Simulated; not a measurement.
# NaAg2 single point

input.yaml

```yaml
crystal:
  lattice:
    - [0.0, 4.003859, 4.003859]
    - [4.003859, 0.0, 4.003859]
    - [4.003859, 4.003859, 0.0]
  atoms:
    - { symbol: Ag, position: [0.625, 0.625, 0.625] }
    - { symbol: Ag, position: [0.125, 0.625, 0.625] }
    - { symbol: Ag, position: [0.625, 0.625, 0.125] }
    - { symbol: Ag, position: [0.625, 0.125, 0.625] }
    - { symbol: Na, position: [0.0, 0.0, 0.0] }
    - { symbol: Na, position: [0.25, 0.25, 0.25] }
  symmetry: { tolerance: 0.0003 }
kpoints:
  mp_grid: { grid: [7, 7, 7], shift: [0, 0, 0] }
  band_path:
    path:
      - [0.0, 0.0, 0.0]
      - [0.5, 0.0, 0.5]
      - [0.625, 0.25, 0.625]
      - [0.375, 0.375, 0.75]
      - [0.0, 0.0, 0.0]
      - [0.5, 0.5, 0.5]
      - [0.5, 0.25, 0.75]
      - [0.5, 0.0, 0.5]
    npoints: 8
magnetization:
  noncollinear: true
  spin_orbit: true
scf:
  occupations: { method: fermi_dirac }
  lower_state_search: "off"
  max_iter: 200
hamiltonian:
  pseudopotentials: { kind: paw_fr }
  xc: pbe
basis:
  ecutwfc: 420
  fft_grid_basis: typed
output:
  forces: true
  stress: true
  eigenvalues: true
  bader: true
  populations: true
  elf: true
  write_potential: true
  volumetric_format: npy
  dos:
    e_range: [-12, 8]
    de: 0.05
    projected: { site_lists: { Ag: [Ag], Na: [Na] } }
    method: { smearing: { sigma: 0.1, scheme: gaussian } }
checkpoint:
  read: saved_state
```

The run starts from an earlier solution of this cell. The state carries no moments; the state need not be the lowest.

Output (shortened):

```
Pseudopotentials: kind: paw_fr
Pseudopotential: Ag, paw_fr, valence charge 19, recommended cutoff 420 eV (normal), Ag.paw#standard-fr
Pseudopotential: Na, paw_fr, valence charge 9, recommended cutoff 420 eV (normal), Na.paw#standard-fr
Functional definition: PBE
  exchange = pbe_x(kappa = kappa, mu = beta*pi^2/3)
  correlation = pbe_c(beta = beta)
Crystal: 6 atoms, lattice volume = 128.371 Å³
Basis set: ecut = 420 eV, 2565 PW (Γ), exchange–correlation on 80×80×80 points (8 copies of the dense FFT grid, shifted against one another)
Bands: 114, of which v1, the nominal top of the filled ones, is band 94 counted from 1 (93 counted from 0)
Symmetry: 48 space group operations + 48 with time reversal
Magnetic group: BNS 227.129 (UNI 1631), of the structure as read, at distance tolerance 1.5e-3 Å
k-points: 20 of 343
Initial density: read from a saved state, or passed on in memory by an earlier SCF of this step, an earlier step, the calling program or the single point that the run made first
Functional: x = pbe(κ = 0.804, μ = 0.2195), c = pbe(β = 0.0667)
SCF iter   1: F=—  Δρ=2.24e-3  dr2=1.35e-3  dr2_m=0.00e0 (ungated)  |M|=0.00e0 ∫|m|=0.00e0 μB
SCF iter   2: F=—  Δρ=1.62e-3  dr2=8.90e-4  dr2_m=0.00e0 (ungated)  |M|=0.00e0 ∫|m|=0.00e0 μB
SCF iter   3: F=—  Δρ=2.18e-4  dr2=1.05e-4  dr2_m=0.00e0 (ungated)  |M|=0.00e0 ∫|m|=0.00e0 μB
SCF iter   4: F=—  Δρ=1.17e-4  dr2=2.28e-5  dr2_m=0.00e0 (ungated)  |M|=0.00e0 ∫|m|=0.00e0 μB
SCF iter   5: F=—  Δρ=2.41e-5  dr2=6.79e-7  dr2_m=0.00e0 (ungated)  |M|=0.00e0 ∫|m|=0.00e0 μB
SCF iter   6: F=—  Δρ=1.06e-5  dr2=1.52e-7  dr2_m=0.00e0 (ungated)  |M|=0.00e0 ∫|m|=0.00e0 μB
SCF iter   7: F=-33345.1352 eV  Δρ=3.42e-6  dr2=3.03e-8  dr2_m=0.00e0 (ungated)  |M|=0.00e0 ∫|m|=0.00e0 μB
Magnetization: |M| = 0.0000 μB,  M = (+0.0000, +0.0000, +0.0000) μB
Absolute magnetization: 0.0000 μB (∫|m|)
  site 0: m = (+0.0000, +0.0000, +0.0000) μB, |m| = 0.0000 μB  (R = 1.17 Å)
  site 1: m = (+0.0000, +0.0000, +0.0000) μB, |m| = 0.0000 μB  (R = 1.17 Å)
  site 2: m = (+0.0000, +0.0000, +0.0000) μB, |m| = 0.0000 μB  (R = 1.17 Å)
  site 3: m = (+0.0000, +0.0000, +0.0000) μB, |m| = 0.0000 μB  (R = 1.17 Å)
  site 4: m = (+0.0000, +0.0000, +0.0000) μB, |m| = 0.0000 μB  (R = 1.37 Å)
  site 5: m = (+0.0000, +0.0000, +0.0000) μB, |m| = 0.0000 μB  (R = 1.37 Å)
Free energy (F): -33345.1352 eV
Harris-Foulkes:  -33345.1352 eV  (|F-HF|=4.22e-10)
Internal energy: -33345.0811 eV  (E = F + TS)
E sigma→0 (E₀):  -33345.1081 eV
Entropy (-TS):   -0.0541 eV (-9.017 meV/atom)
Fermi energy:    10.2506 eV
--- Per-component energies (eV) ---
  E_band       = -1798.7264
  E_kinetic    = 2351.3121
  E_local      = -14518.2755  (includes V_loc(G=0)·N_el)
  E_nonlocal   = 541.7763
  E_hartree    = 6294.1545
  E_xc         = -817.3953
  E_vxc        = -1039.5160  (∫ρ·V_xc dr)
  E_paw        = -16139.2479  (= ΣΔE_a)
  E_vpaw       = -1722.3483  (= ΣTr[D̂ρ^β])
  E_aug_tail   = 0.0011  (compensation charges beyond the density's cutoff)
  E_ewald      = -11057.4064
  E_smearing   = -0.0541  (= −TS)
--- Forces (eV/Å), atoms counted from 1 ---
  atom   1  Ag     0.0000     0.0000     0.0000
  atom   2  Ag     0.0000     0.0000     0.0000
  atom   3  Ag     0.0000     0.0000     0.0000
  atom   4  Ag     0.0000     0.0000     0.0000
  atom   5  Na     0.0000     0.0000     0.0000
  atom   6  Na     0.0000     0.0000     0.0000
--- Stress (GPa, compression-positive) ---
        0.1645       0.0000       0.0000
        0.0000       0.1645       0.0000
        0.0000       0.0000       0.1645
  P = ⅓ Tr σ = 0.1645 GPa (1.645 kbar)
--- Löwdin populations: 6 sites ---
  site symbol       q [e]
     0     Ag     19.0050
     1     Ag     19.0050
     2     Ag     19.0050
     3     Ag     19.0050
     4     Na      8.7536
     5     Na      8.7536
  spilling = 0.0050 (of n_electrons = 94.0000)
--- Bader charges: 6 sites ---
  site symbol  charge [e]  shift [e]  m_x [muB]  m_y [muB]  m_z [muB]
     0     Ag     -0.3831     0.0000     0.0000     0.0000     0.0000
     1     Ag     -0.3831     0.0000     0.0000     0.0000     0.0000
     2     Ag     -0.3831     0.0000     0.0000     0.0000     0.0000
     3     Ag     -0.3831     0.0000     0.0000     0.0000     0.0000
     4     Na      0.7662     0.0001     0.0000     0.0000     0.0000
     5     Na      0.7662     0.0001     0.0000     0.0000     0.0000
```

Origin: a database entry at a rescaled volume.

Run time: the run behind this (6 atoms in its input) needed 2.4 min of wall time on 2 threads (processor not recorded). The program was a development build.
